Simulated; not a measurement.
The system is GdCu.

```
Gd Cu
1.0
     3.50200    0.00000    0.00000
     0.00000    3.50200    0.00000
     0.00000    0.00000    3.50200
Gd Cu
1 1
Direct
  0.50000 0.50000 0.50000
  0.00000 0.00000 0.00000
```

| Property | Result |
| --- | --- |
| Program | unnamed code |
| Task | single point |
| Functional | PBE |
| Potentials or basis | built-in PAW |
| Cutoff | 420 eV (not typed: the program's choice for these potentials) |
| k mesh | 8 × 8 × 8 |
| Occupations | fermi-dirac, width 0.05 eV |
| Spin | collinear spin, ferromagnetic start |
| Starting moments | [7.0, 0.6] μB |

On this cell: pressure 0.5 GPa; largest force zero by symmetry; net moment 7.14 μB per cell; site moments Gd +6.98; Cu +0.01 μB; band gap on the k mesh none (metal or under the smearing width).

The same run follows on a disturbed copy (atoms moved at random, drawn with an rms of 0.05 Å):

```
Gd Cu
1.0
     3.50200    0.00000    0.00000
     0.00000    3.50200    0.00000
     0.00000    0.00000    3.50200
Gd Cu
1 1
Direct
  0.50443 0.49849 0.49207
  0.99224 0.00243 0.00437
```

Problem. What does the disturbed cell give?

Solution. The energy (extrapolated to zero smearing) moves by +2.5 meV/atom; pressure 0.5 GPa; largest force 0.163 eV/Å; net moment 7.14 μB per cell; site moments Gd +6.97; Cu +0.01 μB; band gap on the k mesh none (metal or under the smearing width).

Forces in eV/Å, atoms in the order of the input:
```
Gd  -0.112  0.036  0.112
Cu   0.112 -0.036 -0.112
```

Stress tensor (GPa, compression positive):
```
 0.53 -0.02 -0.06
-0.02  0.55  0.02
-0.06  0.02  0.53
```

Caveats: spin-orbit coupling is left out, which moves the levels of the heavy elements; without U or exact exchange the f levels are misplaced, which can close gaps and shift moments and volumes.

Time and hardware: of two timed runs behind this (PBE single point; inputs of 2 atoms), the shorter needed 5.5 s of wall time and the longer 43 s, on 2 threads of Intel Xeon Platinum 8488C (Sapphire Rapids). Launch command: `dft run input.yaml --threads 2 --pin off --max-ram 5120MiB --backend cpu --events-out ev --progress --plain --runs-dir out`. The hosts were shared, so the times are rough. The program was a development build.
